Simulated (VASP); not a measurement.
Set up this calculation in VASP 6.6.1, as the native input.

```yaml
Task: single point
Functional: LDA
Potentials_or_basis: VASP PAW LDA potentials, release 64 (Hg, Se)
Cutoff: 520 eV
k_mesh: 14 × 14 × 14
Occupations: gaussian, width 0.15 eV
Spin: no spin polarisation
Dipole_correction: no
Further_INCAR_settings: ALGO = Fast; EDIFF = 1e-07; NBANDS = 16
```

The structure of HgSe lies in POSCAR:

```
HgSe
1.0
    0.0000000000      2.7593814000      3.0498426000
    2.7593814000      0.0000000000      3.0498426000
    2.7593814000      2.7593814000      0.0000000000
Hg Se
1 1
Direct
    0.0000000000      0.0000000000      0.0000000000
    0.5000000000      0.5000000000      0.5000000000
```

Measurements of this composition are mostly on another form, of space group No. 216.

The cell isn't the ideal one: strain -0.050 along x and y, +0.050 along z, atoms carried along.

The input as run:

INCAR

```
  PREC = Accurate
  ENCUT = 520
  EDIFF = 1E-7
  ISMEAR = 0
  SIGMA = 0.15
  LREAL = False
  LASPH = True
  NELM = 100
  ALGO = Fast
  ISIF = 2
  LWAVE = False
  LCHARG = False
  NBANDS = 16
```

KPOINTS

```
regular mesh
0
Gamma
  14 14 14
```

Potentials or basis: VASP PAW LDA potentials, release 64 (Hg, Se).

Launch:

```console
$ cat potpaw_LDA.64/Hg/POTCAR potpaw_LDA.64/Se/POTCAR > POTCAR
$ mpirun -np 1 vasp_std > vasp.out
```

Results of the run:

```
Pressure               : -1.7 GPa
Band gap on the k mesh : none (metal or under the smearing width)
```

Wall time 76 s on 1 thread of Intel(R) Xeon(R) Platinum 8488C (Sapphire Rapids) (shared host), peak memory 0.3 GiB.
